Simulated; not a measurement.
**BaO: a single-point run**

The task is a single-point run on BaO. The structure is shown as the input types it.

Computed with an electronic-structure code (density functional or hybrid calculation with the settings of its input, plane waves (as first typed), unless a step's input says otherwise).

5 further runs of the same task are left out: 1 for a known fault of the program, 4 that didn't finish.

## (1) The system as given

It takes space group Fm-3m (No. 225, cubic). The conventional cell has a = 5.544 Å, b = 5.544 Å, c = 5.544 Å, α = 90.00°, β = 90.00°, γ = 90.00°. Around Ba (site symmetry m-3m) lie 6 O at 2.77 Å. O (site symmetry m-3m) is surrounded by 6 Ba at 2.77 Å.

Structure file:

```cif
data_structure
_symmetry_space_group_name_H-M 'Fm-3m'
_symmetry_Int_Tables_number 225
_cell_length_a 5.5439
_cell_length_b 5.5439
_cell_length_c 5.5439
_cell_angle_alpha 90.000
_cell_angle_beta 90.000
_cell_angle_gamma 90.000
_cell_volume 170.39
loop_
_atom_site_label
_atom_site_type_symbol
_atom_site_symmetry_multiplicity
_atom_site_Wyckoff_symbol
_atom_site_fract_x
_atom_site_fract_y
_atom_site_fract_z
_atom_site_occupancy
Ba1 Ba 4 a 0.00000 0.00000 0.00000 1
O1 O 4 b 0.50000 0.00000 0.00000 1
```

## (2) The calculation

Input file input.yaml:

```yaml
crystal:
  lattice:
    - [0.0, 2.7719428473, 2.7719428473]
    - [2.7719428473, 0.0, 2.7719428473]
    - [2.7719428473, 2.7719428473, 0.0]
  atoms:
    - { symbol: Ba, position: [0.0, 0.0, 0.0] }
    - { symbol: O, position: [0.5, 0.5, 0.5] }
kpoints:
  mp_grid: { grid: [4, 4, 4] }
hamiltonian:
  xc: hse06
scf:
  occupations: { method: fixed }
  n_extra_bands: 4
  max_iter: 89
output:
  forces: true
  stress: true
  eigenvalues: true
basis:
  ecutwfc: 160
```

On the command line:

```bash
$ dft run input.yaml --threads 4 --pin off --max-ram 3686MiB --backend cpu --events-out ev --progress --plain --runs-dir out
```

What happens when this is run?

The run converged and reported no error, with warnings (cutoff below recommended, metallic iterate, stress exchange threshold loose). Its log warns: «basis.ecutwfc = 160 eV is below the records' recommended 420 eV ...»

Look at the input: basis.ecutwfc is 160. The cutoff lies far under what these potentials need. The potentials' recommended cutoff is 420 eV.

To check: delete basis.ecutwfc (the default then holds).

Cost: of two timed runs behind this (inputs of 2 atoms), the shorter needed 17 s of wall time and the longer 34 s, on 4 threads (processor not recorded). For example: HSE06 single point, 34 s. The program was a development build.
